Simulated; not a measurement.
The system is Fe.

```
CELL_PARAMETERS angstrom
2.41537 0.00000 0.00000
1.20126 2.35867 0.00000
0.00726 -0.00016 4.27309
ATOMIC_POSITIONS crystal
Fe 0.13700 0.22948 0.25000
Fe 0.86300 0.77052 0.75000
```

This isn't the form of Fe at room conditions, which is bcc.

Program: an electronic-structure code. Alike in all runs: task band structure; potentials or basis all-electron LAPW, scalar-relativistic; spin collinear, ferromagnetic start; cell as given; k mesh 12 × 11 × 6; smearing fermi-dirac 0.05 eV; basis error allowed 0.001 eV/atom.

Q: Order these runs on this cell by their pressure, lowest first.
A. level LDA; cutoff (eV) 327
B. level r2SCAN; cutoff (eV) 328
C. level PBEsol; cutoff (eV) 328

A: A (-20.3 GPa), C (-11.9 GPa), B (0.6 GPa).

Timing: 3 timed runs behind this (inputs of 2 atoms) needed 80 s to 2 min of wall time each, on 2 threads of Arm Neoverse V2. The hosts were shared, so the times are rough. The program was a development build.
